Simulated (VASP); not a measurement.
ScGa3:

```
CELL_PARAMETERS angstrom
4.09500 0.00000 0.00000
0.00000 4.09500 0.00000
0.00000 0.00000 4.09500
ATOMIC_POSITIONS crystal
Ga 0.50000 0.50000 0.00000
Ga 0.50000 0.00000 0.50000
Ga 0.00000 0.50000 0.50000
Sc 0.00000 0.00000 0.00000
```

- Program: VASP 6.6.1
- Task: relaxation of cell and atoms
- Functional: revPBE
- Dispersion: D3(BJ)
- Potentials or basis: VASP PAW PBE potentials, release 64 (Ga_d, Sc_sv)
- Cutoff: 600 eV
- k mesh: 7 × 7 × 7
- Occupations: fermi-dirac, width 0.05 eV
- Spin: no spin polarisation

At the start: pressure -3.6 GPa; volume 17.17 Å³/atom.

Q: How do energy, volume and symmetry change on relaxing?

A: Over 3 steps the energy falls by 10.2 meV/atom and the volume is 16.32 Å³/atom (-4.9 %); space group Pm-3m (No. 221, to 0.05 Å).

Step by step:
```
step  energy change (eV)  largest force (eV/Å)  pressure (GPa)  volume (Å³)
   1              0.0000                0.0000           -3.63        68.67
   2             -0.0401                0.0000            0.54        64.88
   3             -0.0408                0.0000           -0.01        65.28
```

Final structure:
```yaml
crystal:
  lattice:
    - [4.02655, 0.00000, 0.00000]
    - [0.00000, 4.02655, 0.00000]
    - [0.00000, 0.00000, 4.02655]
  atoms:
    - { symbol: Ga, position: [0.50000, 0.50000, 0.00000] }
    - { symbol: Ga, position: [0.50000, 0.00000, 0.50000] }
    - { symbol: Ga, position: [0.00000, 0.50000, 0.50000] }
    - { symbol: Sc, position: [0.00000, 0.00000, 0.00000] }
```

Caveat: the PAW data sets were made with another functional, which shifts forces and pressure a little; pairwise dispersion overbinds metals, which lowers pressure and volume.

Run time: the revPBE+D3(BJ) cell relaxation behind this (4 atoms in its input) took 76 s of wall time on one MPI rank of AMD EPYC 9R45 (Zen 5). The command was `mpirun -np 1 vasp_std > vasp.out`. The host was shared with other jobs.
